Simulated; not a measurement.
# VO2F: 17O NMR of the central transition

Cell: a Materials Project structure (computed, not necessarily an observed phase).

```xyz
16
Lattice="5.1625 0.0000 0.0000 2.5113 4.5994 0.0000 2.2777 1.2720 8.7115" Properties=species:S:1:pos:R:3 pbc="T T T"
V     2.4419    1.4476    8.6440
V     7.5762    4.6664    6.4419
V     4.8595    3.1787    4.3090
V     2.4350    1.6704    2.1186
O     8.5121    5.4187    7.6500
O     7.8556    2.7521    7.6837
O     5.3658    4.4071    3.3259
O     4.5736    1.3118    5.4636
O     2.0935    2.9294    1.1200
O     3.8024    3.9837    5.4379
O     1.4209    0.3415    1.1254
O     3.5449    2.4512    3.2532
F     6.4200    3.2370    5.4821
F     3.9999    1.0038    1.1071
F     6.1124    1.7943    3.2819
F     5.8998    4.7141    7.6039
```

Sites (sets of like atoms) are named by element and the number of their first atom in this list.

Method: Kohn–Sham DFT, r2SCAN, plane waves and PAW, scalar-relativistic, 500 eV cutoff, Γ-centred 6×5×3 k-points, Fermi–Dirac smearing 0.02 eV.

17O has I = 5/2 and Q = -25.58 mb (Pyykkö 2018); at 7.05 T its Larmor frequency is ν₀ = 40.7 MHz. Only the quadrupole interaction is simulated: positions count from each site's isotropic chemical shift, and J coupling is left out, as are shift anisotropy and dipolar coupling, which fast spinning averages.

Question: What does the 17O spectrum (fast magic-angle spinning) show for each site?

Answer: 

```json
{"site": "O5", "first shell": "2 V at 1.70–1.99 Å, angle 160°", "C_Q (MHz)": "3.19", "η": "0.30", "P_Q (MHz)": "3.24", "δ_QIS (ppm)": "-38.0", "breadth (kHz)": "3.55"}
{"site": "O6", "first shell": "1 V at 1.64 Å; also 1 V at 2.30 Å", "C_Q (MHz)": "2.04", "η": "0.83", "P_Q (MHz)": "2.26", "δ_QIS (ppm)": "-18.4", "breadth (kHz)": "1.70"}
{"site": "O7", "first shell": "1 V at 1.65 Å; also 1 V at 2.26 Å", "C_Q (MHz)": "-0.765", "η": "0.97", "P_Q (MHz)": "0.876", "δ_QIS (ppm)": "-2.78", "breadth (kHz)": "0.249"}
{"site": "O8", "first shell": "1 V at 1.66 Å; also 1 V at 2.21 Å", "C_Q (MHz)": "2.08", "η": "0.39", "P_Q (MHz)": "2.13", "δ_QIS (ppm)": "-16.4", "breadth (kHz)": "1.55"}
{"site": "O9", "first shell": "1 V at 1.64 Å; also 1 V at 2.27 Å", "C_Q (MHz)": "1.72", "η": "0.83", "P_Q (MHz)": "1.91", "δ_QIS (ppm)": "-13.2", "breadth (kHz)": "1.21"}
{"site": "O10", "first shell": "2 V at 1.74–1.84 Å, angle 168°", "C_Q (MHz)": "2.83", "η": "0.97", "P_Q (MHz)": "3.24", "δ_QIS (ppm)": "-38.0", "breadth (kHz)": "3.41"}
{"site": "O11", "first shell": "2 V at 1.74–1.94 Å, angle 142°", "C_Q (MHz)": "3.87", "η": "0.04", "P_Q (MHz)": "3.87", "δ_QIS (ppm)": "-54.1", "breadth (kHz)": "4.79"}
{"site": "O12", "first shell": "2 V at 1.77–1.84 Å, angle 173°", "C_Q (MHz)": "3.50", "η": "0.45", "P_Q (MHz)": "3.62", "δ_QIS (ppm)": "-47.3", "breadth (kHz)": "4.47"}
```

δ_QIS = −(ν_Q²/30ν₀²)[I(I+1) − 3/4](1 + η²/3) × 10⁶ ppm with ν_Q = 3|C_Q|/[2I(2I−1)]; it falls as 1/B₀² in ppm, and the breadth as 1/B₀ in kHz.

At this cell the r2SCAN pressure is -10 GPa, so with r2SCAN the cell would shrink if it were relaxed. The entry's cell may itself be off. The largest force is 1.9 eV/Å, so the atoms aren't at the calculated equilibrium and relaxing them would move these values.

The run took 3.6 min of wall time (3.6 min of CPU time) and 1.2 GiB at its peak, on 1 thread of Arm Neoverse V2 (aarch64; 8 cores open to the job, memory cap 2.5 GiB, no GPU), a shared host with a load of 0.4 a core.
